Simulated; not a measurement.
Crystal: CaNi2.

```
Ni Ca
1.0
     0.00000    3.56266    3.56266
     3.56266    0.00000    3.56266
     3.56266    3.56266    0.00000
Ni Ca
4 2
Direct
  0.12500 0.12500 0.62500
  0.12500 0.62500 0.12500
  0.62500 0.12500 0.12500
  0.12500 0.12500 0.12500
  0.75000 0.75000 0.75000
  0.50000 0.50000 0.50000
```

The cell is a database's computed one.

Base run:

| Property | Result |
| --- | --- |
| Program | unnamed code |
| Functional | PBEsol |
| Potentials or basis | built-in PAW |
| Cutoff | 420 eV |
| Density cutoff | 1680 eV |
| k mesh | 7 × 7 × 7 |
| Occupations | fermi-dirac, width 0.05 eV |
| Spin | collinear spin, ferromagnetic start |
| Starting moments | [1.0, 1.0, 1.0, 1.0, 0.0, 0.0] μB |

Its results: band gap on the k mesh none (metal or under the smearing width); pressure -2.5 GPa; net moment 0.00 μB per cell.

**Question.** The run is repeated on the same cell with these changes: functional from PBEsol to BLYP. What comes out?

**Answer.** Band gap on the k mesh none (metal or under the smearing width); pressure 7.0 GPa; net moment 0.00 μB per cell.

BLYP binds less tightly than PBEsol, so the same cell stands under more pressure.

Caveats: the PAW data sets come from PBE, with cores solved anew for the run's functional, which leaves a small shift of forces and pressure; the potentials were made for another functional, which shifts forces and pressure (some runs).

Not every run made on this cell is shown here.

Wall times with 6 atoms in the input: BLYP band structure, 78 s; PBEsol band structure, 81 s. They ran on 2 threads of Intel Xeon at 2.5 GHz (Skylake/Cascade Lake). Launch command: `dft run input.yaml --threads 2 --pin off --max-ram 5632MiB --backend cpu --events-out ev --progress --plain --runs-dir out`. Each time covers all that its run computed. The hosts were shared, so the times are rough. The program was a development build.
